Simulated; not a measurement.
**SnPt: convergence with k mesh**

SnPt:

```
CELL_PARAMETERS angstrom
4.10140 0.00000 0.00000
-2.05070 3.55192 0.00000
0.00000 0.00000 5.44050
ATOMIC_POSITIONS crystal
Pt 0.00000 0.00000 0.50000
Pt 0.00000 0.00000 0.00000
Sn 0.66667 0.33333 0.75000
Sn 0.33333 0.66667 0.25000
```

* Program: an electronic-structure code
* Task: convergence study
* Functional: LDA
* Potentials or basis: built-in PAW earlier set
* Cutoff: 900 eV
* Density cutoff: 3600 eV
* k mesh: 2 × 2 × 2
* Occupations: fermi-dirac, width 0.1 eV
* Spin: no spin polarisation

These are the settings of the first run; the series varies k mesh, with any setting tied to it.

Hardware: 2 threads of Arm Neoverse V1 (shared host).

```csv
k mesh,"energy less the tightest run, at zero smearing (meV/atom)",pressure (GPa),SCF cycles,CPU time (s),peak memory (GiB)
2 × 2 × 2,-257.19,-5.97,8,3.3,0.43
3 × 3 × 2,-30.04,-1.39,8,4.9,0.46
4 × 4 × 3,-7.50,-1.42,8,6.3,0.46
6 × 6 × 4,6.29,-1.64,8,14,0.53
7 × 7 × 5,6.67,-1.74,9,17,0.54
9 × 9 × 6,-1.99,-1.64,9,32,0.69
10 × 10 × 7,0.11,-1.62,8,38,0.73
12 × 12 × 8,0.00,-1.67,8,61,0.94
```

Against the tightest run, the energy stays within 1 meV/atom from 10 × 10 × 7 on; the pressure stays within 0.1 GPa from 6 × 6 × 4 on. Meshes of other sizes hit other points, so gaps and Fermi surfaces needn't settle smoothly. The tightest run that finished is the yardstick and may itself not be fully converged.

Caveat, for the tightest run too: the PAW data sets come from PBE, with cores solved anew for the run's functional, which leaves a small shift of forces and pressure. Spin-orbit coupling is left out, which matters for the levels of Pt.
